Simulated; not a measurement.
SnSb (Stistaite):

```
CELL_PARAMETERS angstrom
2.15341 1.24327 3.57375
-2.15341 1.24327 3.57375
0.00000 -2.48655 3.57375
ATOMIC_POSITIONS crystal
Sb 0.50000 0.50000 0.50000
Sn 0.00000 0.00000 0.00000
```

```yaml
Program: an electronic-structure code
Task: relaxation of cell and atoms
Functional: BLYP
Dispersion: D4
Potentials_or_basis: built-in PAW
Cutoff: "420 eV (not typed: the program's choice for these potentials)"
k_mesh: 8 × 8 × 8
Occupations: fermi-dirac, width 0.05 eV
Spin: no spin polarisation
```

At the start: volume 28.70 Å³/atom.

Where does the relaxation end?

It ends after 4 steps and the volume is 29.34 Å³/atom (+2.2 %); space group Fm-3m (No. 225, to 0.05 Å).

Step by step:
```tsv
step	energy change (eV)	largest force (eV/Å)	volume (Å³)
1	0.0000	0.0000	57.41
2	-0.0044	0.0000	59.31
3	-0.0057	0.0000	58.68
4	-0.0059	0.0000	58.68
```

Final structure:
```cif
data_structure
_symmetry_space_group_name_H-M 'P 1'
_symmetry_Int_Tables_number 1
_cell_length_a 4.3617
_cell_length_b 4.3617
_cell_length_c 4.3617
_cell_angle_alpha 60.005
_cell_angle_beta 60.005
_cell_angle_gamma 60.005
_cell_volume 58.68
loop_
_atom_site_label
_atom_site_type_symbol
_atom_site_fract_x
_atom_site_fract_y
_atom_site_fract_z
_atom_site_occupancy
Sb1 Sb 0.50000 0.50000 0.50000 1
Sn1 Sn 0.00000 0.00000 0.00000 1
```

Caveat: the plane-wave basis is chosen anew once the cell has moved, so the energies of steps on either side of that aren't comparable; the PAW data sets come from PBE, with cores solved anew for the run's functional, which leaves a small shift of forces and pressure.

The BLYP+D4 cell relaxation behind this (2 atoms in its input) took 10 s on 2 threads of Intel Xeon at 2.7 GHz, with a peak memory of 0.42 GiB. The command was `dft run input.yaml --threads 2 --pin off --max-ram 5632MiB --backend cpu --events-out ev --progress --plain --runs-dir out`. The host was shared, so the time is rough. The program was a development build.
